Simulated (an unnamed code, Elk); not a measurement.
## Core levels of Fe

```
Fe
1.0
     2.43416    0.00000    0.00000
    -1.21708    2.10804    0.00000
     0.00000    0.00000    3.84193
Fe
2
Cartesian
  0.0000 1.4054 0.9605
  1.2171 0.7027 2.8815
```

Atoms are numbered in the order listed.

The cell is the one relaxed in the Materials Project (mp-136), not relaxed further here; entries there can be hypothetical.

Spin polarisation is left out, and whether a magnetic state lies lower isn't shown here.

All numbers below come from Elk 11.2.3 with local patches, DFT, PBE, all-electron APW+lo, Dirac cores, scalar-relativistic bands.

Settings: a Γ-centred 13×13×8 k mesh, Fermi–Dirac smearing of 0.0272 eV, R·Kmax = 8 on the mean sphere radius, lmax = 10, no spin polarisation; the unnamed code's LAPW agrees with Elk's plain run of this crystal in finding no gap (where the two part, Elk's levels and gaps are left out).

Levels are Kohn–Sham eigenvalues in eV below the Fermi level. Cores are solved by the Dirac equation on point nuclei, without Breit or QED terms; the bands are scalar-relativistic. These are initial-state values: measured binding energies are usually larger (except deep s levels of the heaviest atoms), while splittings and shifts carry over better.

Fe1 (sphere radius 2.06 bohr, 24.43 e inside): 1s 6990.8, 2s 812.94, 2p1/2 700.03, 2p3/2 687.55

What are the spin–orbit splittings of the core shells of Fe1?

2p 12.5 eV.

Shifts from these values (positive: deeper below the Fermi level) under changes of the run:

| change | Fe1 1s (eV) | Fe1 2p3/2 (eV) |
| --- | --- | --- |
| functional AM05 | ? | ? |
| volume scaled by 0.96 | -0.01 | +0.02 |
| volume scaled by 0.99 | 0.00 | 0.00 |
| volume scaled by 1.02 | 0.00 | -0.01 |
| volume scaled by 1.06 | 0.00 | -0.03 |
| volume scaled by 0.94 | -0.01 | +0.02 |
| volume scaled by 0.98 | 0.00 | +0.01 |
| volume scaled by 1.01 | 0.00 | 0.00 |
| volume scaled by 1.04 | 0.00 | -0.02 |

Fill in "Fe1 1s (eV)" for the row "functional AM05".

-14.45.

Fill in "Fe1 2p3/2 (eV)" for the row "functional AM05".

-0.76.

Wall time of the runs with 2 atoms in the input: unnamed code, 90 s. They ran on one thread of various Intel Xeon processors (where recorded). Some hosts were shared, so the times are rough. The unnamed code was a development build.
